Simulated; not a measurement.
Wanted: the native input for a run.

| Property | Result |
| --- | --- |
| Task | density of states |
| Functional | r2SCAN |
| Potentials or basis | built-in PAW |
| Cutoff | 500 eV (not typed: the program's choice for these potentials) |
| k mesh | 8 × 8 × 8 |
| Occupations | fermi-dirac, width 0.05 eV |
| Spin | collinear spin, ferromagnetic start |
| Starting moments | [3.0, 0.0, 0.0, 0.0, 0.0] μB |
| Hubbard terms | Cr d U = 4 eV |
| Hubbard projectors | ortho-atomic (the default) |
| Double counting | fll (the default) |

Crystal: CrB4.

```
CELL_PARAMETERS angstrom
-1.43585 2.37410 2.74280
1.43585 -2.37410 2.74280
1.43585 2.37410 -2.74280
ATOMIC_POSITIONS crystal
Cr 0.00000 0.00000 0.00000
B 0.53740 0.34410 0.19330
B 0.46260 0.65590 0.80670
B 0.84920 0.65590 0.19330
B 0.15080 0.34410 0.80670
```

The input as run:

input.yaml

```yaml
crystal:
  lattice:
    - [-1.43585, 2.3741, 2.7428]
    - [1.43585, -2.3741, 2.7428]
    - [1.43585, 2.3741, -2.7428]
  atoms:
    - { symbol: Cr, position: [0.0, 0.0, 0.0], spin: 3.0 }
    - { symbol: B, position: [0.5374, 0.3441, 0.1933] }
    - { symbol: B, position: [0.4626, 0.6559, 0.8067] }
    - { symbol: B, position: [0.8492, 0.6559, 0.1933] }
    - { symbol: B, position: [0.1508, 0.3441, 0.8067] }
hamiltonian:
  xc: r2scan
  pseudopotentials: { kind: paw }
  hubbard: { sites: [{ species: Cr, l: d, u_eff: 4.0 }] }
magnetization:
  spin_polarized: true
kpoints:
  mp_grid: { grid: [8, 8, 8] }
scf:
  occupations: { method: fermi_dirac, width: 0.05 }
  n_extra_bands: 12
output:
  forces: true
  stress: true
  eigenvalues: true
  dos: { projected: false, de: 0.05, nscf_kmesh: { grid: [12, 12, 12] } }
```

Potentials or basis: built-in PAW.

Command:

```bash
$ dft run input.yaml --threads 2 --pin off --max-ram 5632MiB --backend cpu --events-out ev --progress --plain --runs-dir out
```

It gave:

| Quantity | Value |
| --- | --- |
| Pressure | 12.2 GPa |
| Largest force | 0.785 eV/Å |
| Band gap on the k mesh | none (metal or under the smearing width) |
| Net moment | 1.65 μB per cell |
| Absolute moment | 2.80 μB per cell |
| Site moments | Cr +1.87; B -0.08 μB |
| Density of states at the Fermi level | 0.77 states/eV per cell |

Caveat: the magnetic or orbital state may not be the lowest; a cell with one magnetic atom can't hold antiferromagnetic order, which such compounds often take; the PAW data sets come from PBE, with cores solved anew for the run's functional, which leaves a small shift of forces and pressure; the U is typed as a test and isn't derived for this compound.

It took 34 s on 2 threads of Arm Neoverse V2, on a shared host, peak memory 0.74 GiB.
